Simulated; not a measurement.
Cu3N:

```xyz
4
Lattice="3.8070 0.0000 0.0000 0.0000 3.8070 0.0000 0.0000 0.0000 3.8070" Properties=species:S:1:pos:R:3 pbc="T T T"
Cu    0.0000    0.0000    1.9035
Cu    0.0000    1.9035    0.0000
Cu    1.9035    0.0000    0.0000
N     0.0000    0.0000    0.0000
```

Base run:

* Program: an electronic-structure code
* Functional: PBEsol
* Potentials or basis: all-electron LAPW, scalar-relativistic
* Cutoff: 410 eV (chosen from the basis error)
* Basis error allowed: 0.002 eV/atom
* k mesh: 7 × 7 × 7
* Occupations: fermi-dirac, width 0.05 eV
* Spin: no spin polarisation

Its results: pressure -4.2 GPa.

Problem. The run is repeated on the same cell with these changes: functional from PBEsol to LDA. What comes out?

Solution. Pressure -8.7 GPa.

LDA binds more tightly than PBEsol, so the same cell stands under less pressure.

Wall-clock times with 4 atoms in the input: LDA band structure, 16 s; PBEsol band structure, 17 s. They ran on 2 threads of Arm Neoverse V2. This isn't a like-for-like benchmark. The hosts were shared with other jobs. The program was a development build.
